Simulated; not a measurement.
HfH2: what symmetry allows forces and stress to be

```
Hf H
1.0
    -1.81531    1.67121    2.31777
     1.67754   -1.67121    2.20790
     1.81531    1.67121   -2.31777
Hf H
1 2
Direct
  0.00000 0.00000 0.00000
  0.73344 0.26189 0.52845
  0.26656 0.73811 0.47155
```

These are results of an electronic-structure code, DFT PBEsol, scalar-relativistic, plane waves, PAW, not measurements.

Plane waves to 420 eV, a k mesh through Γ of 16×16×16 on the computed 3-atom cell and Gaussian smearing (0.10 eV); no spin polarisation.

This distorted cell has space group C2/m, with 4 operations.

**Question.** Without a calculation: in which directions can each atom feel a force?

**Answer.** A force must be left unchanged by every operation that keeps its atom in place, so it lies in the space that those operations leave fixed. Atoms that the group maps onto each other feel forces of one size.
```tsv
atom	site symmetry	operations at the site	equivalent to atom	allowed force (Cartesian)
Hf1	2/m	4	1	none
H2	m	2	2	in the plane normal to (0.00, 1.00, 0.00)
H3	m	2	2	in the plane normal to (0.00, 1.00, 0.00)
```

That leaves 2 independent force components of 9. A relaxation in this cell that keeps the symmetry moves the atoms in these directions alone.

**Question.** And the stress tensor?

**Answer.** It must be invariant under the point group, which leaves 4 independent components: yz, xy vanish.

**Question.** Do the computed values obey this?

**Answer.** Yes. Forces (eV/Å):
```
Hf1  0.000  0.000  0.000
H2  -0.432  0.000  0.394
H3   0.432  0.000 -0.394
```

Stress (GPa, compression positive, xx yy zz yz xz xy): -4.94 1.58 -1.90 0.00 4.41 0.00. The program imposes the same operations on density, forces and stress, so this confirms the analysis and is no independent test of the calculation.

Spin–orbit coupling is left out, which can shift energies with elements as heavy as these.

Cost: the PBEsol single point behind this (3 atoms in its input) took 30 s on one thread (processor not recorded). The program was a development build.
